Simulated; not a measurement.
Runs of the program on HfO2. It takes space group P4_2/mnm (No. 136, tetragonal). The conventional cell has a = 4.814 Å, b = 4.814 Å, c = 3.205 Å, α = 90.00°, β = 90.00°, γ = 90.00°. Hf (site symmetry mmm) is surrounded by 6 O at 2.08 Å. Around O (site symmetry m2m) lie 3 Hf at 2.08 Å. Measurements of this composition are mostly on another form, of space group No. 14.

```csv
task,level,cutoff (eV),basis error allowed,gap on the mesh (eV),pressure (GPa),largest force (eV/Å)
band structure,LDA,397,0.002 eV/atom,3.82,(a),0.03
band structure,r2SCAN,398,0.002 eV/atom,(b),3.6,0.04
band structure,PBEsol,398,0.002 eV/atom,3.92,1.9,0.02
single point,PBEsol,430,0.001 eV/atom,3.92,1.9,0.02
```

Alike in all rows: potentials or basis all-electron LAPW, scalar-relativistic; no spin polarisation; cell as given; k mesh 6 × 6 × 8; smearing fermi-dirac 0.05 eV.

Problem. Estimate the missing entries.

Solution. (a) -3.6; (b) 4.58.

Caveats: spin-orbit coupling is left out, which moves the levels of the heavy elements.

A k mesh can miss the band edges, and the runs leave out spin-orbit coupling on Hf.

Not every run made on this cell is shown here.

Wall time of the runs with 6 atoms in the input: PBEsol single point, 25 s; LDA band structure, 26 s; PBEsol band structure, 26 s; r2SCAN band structure, 28 s. They ran on 4 threads of Intel Xeon 6975P-C (Granite Rapids) or Intel Xeon Platinum 8488C (Sapphire Rapids). Each time covers all that its run computed. The hosts were shared, and the program was a development build.
